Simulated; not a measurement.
## Cu2Se (F-43m) by several functionals

All numbers come from an electronic-structure code. Calculated for a static, non-magnetic cell.

Structure: a 3-atom cell of Cu2Se started from a crystallographic database, at its r2SCAN minimum. It is cubic, F-43m (No. 216); conventional cell a = 5.739 Å, 15.75 Å³ an atom. Cu is surrounded by 4 Cu at 2.49 Å and 4 Se at 2.49 Å; Cu is surrounded by 4 Cu at 2.49 Å and 6 Se at 2.87 Å; Se is surrounded by 10 Cu at 2.49–2.87 Å.

```xyz
3
Lattice="0.0000 2.8697 2.8697 2.8697 0.0000 2.8697 2.8697 2.8697 0.0000" Properties=species:S:1:pos:R:3 pbc="T T T"
Cu    1.4348    1.4348    1.4348
Cu    2.8697    2.8697    2.8697
Se    0.0000    0.0000    0.0000
```

Gaps on the r2SCAN cell, each the least over its mesh and the special points:
```csv
level,k mesh,gap (eV),kind,edges,least direct gap (eV),rough cost
LDA,8×8×8,none (overlap 0.16),–,–,–,6 core-seconds
PBE,8×8×8,none (overlap 0.17),–,–,–,9 core-seconds
PBE+SOC,8×8×8,none (overlap 0.12),–,–,–,40 core-seconds
r2SCAN,8×8×8,none (overlap 0.16),–,–,–,14 core-seconds
```
All runs use a smearing of 0.02 eV.
Wave cutoffs: 420 eV, 500 eV (r2SCAN).
Points off the special ones are mesh points or PBE's searched band edges, reused at the other levels.
Costs come from shared machines and give only the order; PBE's includes the band path. The runs had 2 threads of Arm Neoverse V1 (shared host).

r2SCAN gives no gap: the lowest nominally empty band dips 0.16 eV below the top of the last filled one (its bottom at Γ, the top at K–Γ (0.60 of the way from K)), so the cell is a metal or semimetal at this level. PBE+SOC gives no gap: the lowest nominally empty band dips 0.12 eV below the top of the last filled one (its bottom at Γ, the top at K–Γ (0.60 of the way from K)), so the cell is a metal or semimetal at this level.

No level opens a gap, but no hybrid is among them, and semilocal functionals can close a real gap.

Only the levels marked +SOC include spin-orbit coupling.
